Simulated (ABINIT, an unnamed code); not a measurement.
SiS2: changing the functional

```
S Si
1.0
    -2.78200    4.77250    2.77600
     2.78200   -4.77250    2.77600
     2.78200    4.77250   -2.77600
S Si
4 2
Cartesian
  1.1618 -1.1282 2.7760
  1.6202 5.9007 0.0000
  1.6202 3.6443 2.7760
  1.1618 1.1282 0.0000
  0.0000 0.0000 1.3880
  0.0000 0.0000 4.1640
```

Kept alike: task band structure; k mesh 7 × 7 × 7; occupations fermi-dirac, width 0.05 eV; no spin polarisation. Program: ABINIT, potentials by row: JTH PAW LDA v2.0 (LDA); JTH PAW PBE v2.0 (PBE, PBEsol on files made for PBE), cutoff 544 eV. The mesh is that of the run's cell of 6 atoms. No spin-orbit coupling.

```csv
functional,band gap (eV),pressure (GPa)
LDA,2.558,-1.00
PBE,2.760,2.15
PBEsol,2.677,0.60
```

Pressure is positive in compression; the values hold the error of the finite cutoff, so their zero can differ a little from the energy's minimum. Gaps are the smaller of the mesh's and the band path's. Potentials were made for LDA (LDA); PBE (PBE, PBEsol).

**Question.** What does the functional change here?

**Answer.** The band gap runs from 2.558 (LDA) to 2.760 eV (PBE). From PBE: LDA -0.202; PBEsol -0.083. A twin series (unnamed code, all-electron LAPW, scalar-relativistic) moves it by +0.1180 between LDA and PBEsol, against +0.1189 eV here. The pressure runs from -1.00 (LDA) to 2.15 GPa (PBE). From PBE: LDA -3.15; PBEsol -1.55. A twin series (unnamed code, all-electron LAPW, scalar-relativistic) moves it by +1.646 between LDA and PBEsol, against +1.595 GPa here.

Timing: LDA band structure in the unnamed code, 91 s on 4 threads. The times give a sense of scale. The hosts were shared with other jobs. The unnamed code was a development build.
